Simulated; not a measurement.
Least gaps of 7 solids at two levels of theory, each on its r2SCAN cell, computed with a PAW code; one solid is withheld. Hybrids mostly run on coarser meshes. The set is drawn from solids with one anion, without Pb, Bi, Tl or Hg, whose band edges agree at both levels. The values are computed, spin-unpolarised, and not measurements.

| solid | r2SCAN (eV) | HSE06 (eV) | edges, r2SCAN |
| --- | --- | --- | --- |
| BaTiO3 (Pm-3m) | 2.17 | 3.21 | R → Γ |
| TiO2 (P4_2/mnm) | 2.22 | 3.38 | Γ |
| LiNbO3 (R3c) | 4.00 | 5.03 | (0, 0.135, -0.010) → S₂–F (0.10) |
| LiTaO3 (R3c) | 4.36 | 5.42 | (0.146, 0.146, 0.177) → Γ |
| Li2O (antifluorite) | 5.77 | 6.65 | Γ → X |
| SiO2 (rutile) | 6.51 | 7.66 | Γ |

Question: Fit a straight line y = a x + b, with x the r2SCAN gap and y the HSE06 gap.

Answer: n = 6, Σx = 25.030, Σy = 31.350, Σx² = 120.320, Σxy = 146.458. Then a = (nΣxy − ΣxΣy)/(nΣx² − (Σx)²) = 0.986 and b = (Σy − aΣx)/n = +1.113 eV. The standard error of a is 0.028, and the residuals are BaTiO3 -0.04, TiO2 +0.08, LiNbO3 -0.03, LiTaO3 +0.01, Li2O -0.15, SiO2 +0.13 eV.

Question: SrZrO3 (cubic perovskite) has an r2SCAN gap of 3.90 eV. Predict its HSE06 gap.

Answer: 0.986 × 3.90 + (1.113) = 4.96 eV; the run gives 4.86 eV. The miss, -0.10 eV, is within the scatter of the fitted rows (largest residual 0.15 eV).

Question: Is the correction a rigid shift, or does it grow with the gap?

Answer: The slope, 0.986 ± 0.028, can't be told from one, so these rows are served by a rigid shift of +1.05 eV. The row-by-row corrections run from +0.88 to +1.16 eV.

Spin-orbit coupling is left out, which matters wherever the heavy atoms make up the band edges.

Where an edge lies off the special points, it is a point of the mesh or the k point where a search put PBE's edge or least direct gap, reused for the other functionals, whose own edges may lie a little apart.

Coordinates of k points refer to the reciprocal vectors of the primitive cell of the runs.

The meshes of the hybrids are coarse, so their gaps aren't converged to the digits shown.

Cost: 34 of the runs behind this (inputs of 3 to 20 atoms) took 0.53 s to 3.4 min of wall time each (median 10 s), on 2 to 4 threads of various AMD EPYC, Arm Neoverse and Intel Xeon processors, plus one NVIDIA H100 GPU for 8 of the runs. Among them: PBE band structure (6 runs), 0.53 to 16 s each on 2 to 4 threads, plus one NVIDIA H100 GPU for one of the runs; HSE06 single point (6 runs), 9.1 s to 2.6 min each on 2 to 4 threads, plus one NVIDIA H100 GPU for 4 of the runs. Each time covers all that its run computed. The hosts were shared, and the program was a development build.
